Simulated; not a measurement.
# Compressing Ta2Ni

Level of theory: DFT PBEsol, scalar-relativistic, plane waves, PAW. (420 eV cutoff, 10×10×10 k-mesh, Gaussian smearing of 0.10 eV, no spin polarisation)

Reference structure (relaxed):

```
CELL_PARAMETERS angstrom
-3.08071 3.08071 2.40467
3.08071 -3.08071 2.40467
3.08071 3.08071 -2.40467
ATOMIC_POSITIONS crystal
Ta 0.15879 0.65879 0.81758
Ta 0.65879 0.84121 0.50000
Ta 0.84121 0.34121 0.18242
Ta 0.34121 0.15879 0.50000
Ni 0.75000 0.75000 0.00000
Ni 0.25000 0.25000 0.00000
```

Cell and atoms are relaxed at each pressure within the symmetry of the start, at zero temperature, so transitions that lower the symmetry aren't seen. The k-mesh given is that at zero pressure and may differ at others. a, b and c are the lengths of the cell vectors above.

Spin–orbit coupling is left out, which can shift energies with elements as heavy as these.

```tsv
P (GPa)	V (Å³/atom)	V/V0	a (Å)	b (Å)	c (Å)
-1	15.28	1.004	4.983	4.983	4.983
0	15.21	1.000	4.976	4.976	4.976
1	15.15	0.996	4.969	4.969	4.969
4	14.97	0.984	4.949	4.949	4.949
12	14.52	0.954	4.899	4.899	4.899
25	13.91	0.914	4.830	4.830	4.830
50	13.01	0.855	4.723	4.723	4.723
90	11.97	0.787	4.594	4.594	4.594
```

Problem. What bulk modulus and pressure derivative fit these points?

Solution. A third-order Birch–Murnaghan fit gives B0 = 234 GPa and B0' = 3.9.

Cost: 8 of the runs behind this (inputs of 6 atoms) took 96 s to 3.4 min of wall time each (median 1.9 min), on one thread of Arm Neoverse V1 or Arm Neoverse V2. Of these: PBEsol cell relaxation, 3.4 min. Launch command: `dft run input.yaml --threads 1 --pin off --max-ram 2560MiB --backend cpu --events-out ev --progress --plain --runs-dir out`. The hosts were shared, and the program was a development build.
